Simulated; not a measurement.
**TaRu: one input, then a changed one**

The cell is COD entry 1523017, as deposited and not checked against the literature; nothing was relaxed. The listed cell was then made from it by scaling, straining or moving an atom.

First run: DFT, PBE, all-electron LAPW, scalar-relativistic.

Command: `dft run input.yaml --threads 1 --pin off --max-ram 2048MiB --backend cpu --events-out ev --progress --plain --runs-dir out` The run took 78 s on 1 thread of Arm Neoverse V1, with other jobs on the host, peak memory 0.71 GiB.

```yaml
crystal:
  lattice:
    - [3.1128779469, 0.0, 0.0]
    - [0.0, 3.1128779469, 0.0]
    - [0.0, 0.0, 3.4554678552]
  atoms:
    - { symbol: Ta, position: [0.5, 0.5, 0.5] }
    - { symbol: Ru, position: [0.0, 0.0, 0.0] }
kpoints:
  mp_grid: { grid: [11, 11, 10] }
scf:
  occupations: { method: fermi_dirac, width: 0.05 }
hamiltonian:
  xc: pbe
  pseudopotentials: { kind: all_electron, lapw: { basis_error: 0.0005 } }
output:
  forces: true
  stress: true
  eigenvalues: true
```

Result: converged; pressure -10.26 GPa; 12 SCF iterations.

Spin polarisation is left out, and whether a magnetic state lies lower isn't shown here.

Spin–orbit coupling is left out, though it moves levels of the heavy atoms by tenths of an eV or more.

The input is then changed:

```diff
@@ -8,7 +8,7 @@
     - { symbol: Ru, position: [0.0, 0.0, 0.0] }
 kpoints:
-  mp_grid: { grid: [11, 11, 10] }
+  mp_grid: { grid: [11, 11, 10], shift: [0.5, 0.5, 0.5] }
 scf:
-  occupations: { method: fermi_dirac, width: 0.05 }
+  occupations: { method: gaussian, width: 0.005 }
 hamiltonian:
   xc: pbe
```

Task: What does the second run give?

Result: It converged; energy at zero smearing -5.3 meV/atom from the first run; pressure -10.64 GPa; 11 SCF iterations.
